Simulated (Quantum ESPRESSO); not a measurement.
# NiS under changes of volume

One of the cells (13.562 Å³/atom); the others are scaled copies at fixed shape and fractional positions:

```
Ni S
1.0
     3.42500    0.00000    0.00000
    -1.71250    2.96614    0.00000
     0.00000    0.00000    5.34000
Ni S
2 2
Direct
  0.00000 0.00000 0.50000
  0.00000 0.00000 0.00000
  0.66667 0.33333 0.75000
  0.33333 0.66667 0.25000
```

| Property | Result |
| --- | --- |
| Program | Quantum ESPRESSO 7.5 |
| Functional | PBEsol |
| Potentials or basis | PseudoDojo 0.4.1 SR PBEsol standard |
| Cutoff | 1333 eV |
| Density cutoff | 5333 eV |
| k mesh | 5 × 5 × 3 |
| Occupations | fermi-dirac, width 0.05 eV |
| Spin | collinear spin, ferromagnetic start |
| Starting moments | [1.0, 1.0, 0.0, 0.0] μB |

```tsv
volume (Å³/atom)	energy over the lowest point (meV/atom)	pressure (GPa)
12.749	0.00	0.0
13.020	2.87	-3.2
13.291	10.78	-6.0
13.562	23.17	-8.5
13.834	39.51	-10.7
14.105	?	?
14.376	82.30	-14.4
```

Question: What does the run at 14.105 Å³/atom give?

Answer: Energy over the lowest point 59.36 meV/atom; pressure -12.7 GPa.

Worked out: A Birch-Murnaghan fit of order 3 (a polynomial in V^(-2/3)) to the other rows has its minimum at 12.74 Å³/atom, just outside them, with B0 = V·E''(V) = 158 GPa and B' = 4.6 at fixed shape and positions, which overstates the stiffness. It gives 59.36 meV/atom at 14.105 Å³/atom, against the run's 59.36, and -dE/dV = -12.7 GPa, against -12.7.

Energies are extrapolated to zero smearing.

Caveats: all runs use coarse meshes.

Run times: 7 timed runs behind this (PBEsol single point; inputs of 4 atoms) took 90 s to 2.3 min of wall time each (median 1.9 min), on one thread of Arm Neoverse V1. Launch command: `OMP_NUM_THREADS=1 pw.x -in pw.in > pw.out`. The hosts were shared with other jobs.
